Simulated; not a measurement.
An input (plane waves, PAW) for EuIrGe3 that has something wrong with it:

```yaml
crystal:
  lattice:
    - [-1.57002347, 1.57002347, 3.55660337]
    - [1.57002347, -1.57002347, 3.55660337]
    - [1.57002347, 1.57002347, -3.55660337]
  atoms:
    - { symbol: Eu, position: [-0.0003294824, -0.0003294824, 0.0], spin: 7.0 }
    - { symbol: Ge, position: [0.2444443811, 0.7444443811, 0.5] }
    - { symbol: Ge, position: [0.7444443811, 0.2444443811, 0.5] }
    - { symbol: Ge, position: [0.5855000512, 0.5855000512, 0.0] }
    - { symbol: Ir, position: [0.348540669, 0.348540669, 0.0] }
basis:
  ecutwfc: 420
  ecutrho_ratio: 4
kpoints:
  mp_grid: { grid: [8, 8, 8] }
hamiltonian:
  xc: pbe
  hubbard: { sites: [{ species: Eu, l: f, u_eff: 6.0 }] }
scf:
  occupations: { method: gaussian, width: 0.05 }
  max_iter: 50
output:
  forces: true
  stress: true
magnetization:
  spin_polarized: true
```

Launched as:
```sh
dft run input.yaml --threads 4 --pin off --max-ram 7168MiB --backend cpu --events-out ev --progress --plain --runs-dir out
```

**Question.** What is wrong with it?

**Answer.** A lattice far too small. Against the sound input: crystal.lattice: changed (the cap on iterations is only a precaution).

What the program printed:

```
SCF iter   1: F=—  HF=-33506.204291 eV  |F-HF|=—  |Δ(HF+E_count)|=         —  Δρ=1.42e-1 (↑1.42e-1 ↓5.06e-2)  dr2=4.98e0  dr2_m=1.84e0  M=6.326 μB ∫|m|=6.410 μB  β_m=0.30  ethr=2.49e-3  ⟨swp⟩=2.7  Hψ=40805  notcnv=0  defer=9
SCF iter   2: F=—  HF=-33499.298854 eV  |F-HF|=—  |Δ(HF+E_count)|=    6.91e0  Δρ=5.89e-2 (↑5.89e-2 ↓3.73e-2)  dr2=1.47e0  dr2_m=3.27e-1  M=6.573 μB ∫|m|=6.652 μB  β_m=0.41  ethr=2.49e-3  ⟨swp⟩=2.3  Hψ=9097  notcnv=0
SCF iter   3: F=—  HF=-33497.700988 eV  |F-HF|=—  |Δ(HF+E_count)|=    1.60e0  Δρ=1.63e-2 (↑1.63e-2 ↓1.59e-2)  dr2=1.18e-1  dr2_m=3.41e-2  M=6.760 μB ∫|m|=6.828 μB  β_m=0.45  ethr=1.94e-3  ⟨swp⟩=3.1  Hψ=13802  notcnv=0
SCF iter   4: F=—  HF=-33498.100850 eV  |F-HF|=—  |Δ(HF+E_count)|=   4.00e-1  Δρ=1.03e-2 (↑1.03e-2 ↓7.31e-3)  dr2=2.82e-2  dr2_m=1.16e-2  M=6.758 μB ∫|m|=6.835 μB  β_m=0.55  ethr=1.55e-4  ⟨swp⟩=3.6  Hψ=12176  notcnv=0  defer=7
SCF iter   5: F=—  HF=-33498.449894 eV  |F-HF|=—  |Δ(HF+E_count)|=   3.49e-1  Δρ=1.61e-2 (↑1.61e-2 ↓2.96e-3)  dr2=7.04e-2  dr2_m=1.91e-2  M=6.796 μB ∫|m|=6.884 μB  β_m=0.75  ethr=3.72e-5  ⟨swp⟩=2.9  Hψ=12232  notcnv=0
SCF iter   6: F=—  HF=-33498.633755 eV  |F-HF|=—  |Δ(HF+E_count)|=   1.84e-1  Δρ=5.77e-3 (↑5.77e-3 ↓3.64e-3)  dr2=2.31e-2  dr2_m=1.97e-3  M=6.816 μB ∫|m|=6.903 μB  β_m=0.68  ethr=3.72e-5  ⟨swp⟩=4.4  Hψ=15097  notcnv=0  defer=3
SCF iter   7: F=—  HF=-33498.647070 eV  |F-HF|=—  |Δ(HF+E_count)|=   1.33e-2  Δρ=4.10e-3 (↑4.10e-3 ↓1.42e-3)  dr2=8.98e-3  dr2_m=1.02e-3  M=6.828 μB ∫|m|=6.918 μB  β_m=0.60  ethr=3.04e-5  ⟨swp⟩=3.2  Hψ=10386  notcnv=0  defer=8
SCF iter   8: F=—  HF=-33498.654847 eV  |F-HF|=—  |Δ(HF+E_count)|=   7.78e-3  Δρ=6.59e-4 (↑6.28e-4 ↓6.59e-4)  dr2=2.62e-4  dr2_m=4.47e-5  M=6.817 μB ∫|m|=6.907 μB  β_m=0.64  ethr=1.18e-5  ⟨swp⟩=3.1  Hψ=12379  notcnv=0  defer=3
...
SCF iter   7: F=—  HF=-33498.658963 eV  |F-HF|=—  |Δ(HF+E_count)|=   7.09e-6  Δρ=5.39e-5 (↑5.39e-5 ↓2.98e-5)  dr2=1.27e-6  dr2_m=1.18e-7  M=6.778 μB ∫|m|=6.873 μB  β_m=0.69  ethr=9.02e-9  ⟨swp⟩=2.0  Hψ=10129  notcnv=0  defer=150
SCF iter   8: F=—  HF=-33498.658963 eV  |F-HF|=—  |Δ(HF+E_count)|=   2.04e-7  Δρ=1.80e-5 (↑1.80e-5 ↓1.22e-5)  dr2=1.53e-7  dr2_m=9.20e-9  M=6.778 μB ∫|m|=6.873 μB  β_m=0.84  ethr=1.67e-9  ⟨swp⟩=2.1  Hψ=10294  notcnv=0  defer=149
SCF iter   9: F=—  HF=-33498.658963 eV  |F-HF|=—  |Δ(HF+E_count)|=   6.79e-7  Δρ=5.99e-6 (↑5.99e-6 ↓1.61e-6)  dr2=1.58e-8  dr2_m=2.35e-9  M=6.778 μB ∫|m|=6.873 μB  β_m=0.92  ethr=2.02e-10  ⟨swp⟩=2.5  Hψ=10490  notcnv=0  defer=147
SCF iter  10: F=-33498.658963 eV  HF=-33498.658963 eV  |F-HF|=1.12e-8  |Δ(HF+E_count)|=   4.10e-8  Δρ=4.90e-6 (↑4.90e-6 ↓1.10e-6)  dr2=9.47e-9  dr2_m=1.59e-9  M=6.778 μB ∫|m|=6.873 μB  ethr=2.08e-11  ⟨swp⟩=3.3  Hψ=23180  notcnv=0
```

```
SCF 1 converged in 10 iterations: F = -33498.658963 eV  dr2 = 9.47e-9
SCF converged after 19 iterations (9 of them in the search for the orbital order of the open f shells)
Magnetization: 6.7778 μB (41.3889 up, 34.6111 down)
Absolute magnetization: 6.8781 μB (∫|ρ↑−ρ↓|, with the PAW one-centre terms)
Per-site moments (μB) at R_I (Å): [(6.30624, 0.94989), (-0.00087, 0.71605), (-0.00087, 0.71605), (-0.00032, 0.69529), (0.03523, 0.69529)]
Free energy (F): -33498.658963 eV
E sigma→0 (E₀):  -33498.657894 eV
Entropy (-TS):   -0.002139 eV (-0.428 meV/atom)
Fermi energy:    44.293585 eV
--- Forces (eV/Å), atoms counted from 1 ---
  atom   1  Eu     0.00000000     0.00000000    -1.11201437
  atom   2  Ge     0.00000000     0.00000000   -19.23560122
  atom   3  Ge     0.00000000     0.00000000   -19.23560122
  atom   4  Ge     0.00000000     0.00000000    24.48793732
  atom   5  Ir     0.00000000     0.00000000    15.09528920
--- Stress (GPa, compression-positive) ---
     1111.614213       0.000000       0.000000
        0.000000    1111.614213       0.000000
        0.000000       0.000000    1156.256947
  P = ⅓ Tr σ = 1126.4951 GPa (11264.951 kbar)
```

The run converged all the same; its pressure of 1126 GPa shows the fault against the sound run's. Its energy lies 18137 meV/atom from the sound one. Cost: 9.9 s on 4 threads of AMD EPYC 9R45 96-Core Processor (Zen 5) (shared host), peak memory 0.7 GiB. The run before the change (PBE+U (U_eff = 6 eV on Eu 4f), 420 eV, 8×8×8 mesh) gave:

```tsv
run	P (GPa)	gap on the mesh (eV)	cell moment (μB)	largest force component (eV/Å)
sound	0.1	metal	6.96	0.002
spoiled	1126.5	metal	6.78	24.488
```

The two runs also differ in their start: the sound one had the moments 7.60, 0.00, 0.00, 0.00, 0.00 μB typed, and went on from the state of an earlier run.

The chain of runs began from a structure of the Materials Project database, expanded in volume; all values here are this work's own. Such entries can be computed or ordered models and not known phases.

Of that run: The run wasn't fully tested for a lower electronic state. Only parallel moments were tried, so the real magnetic order may be another.
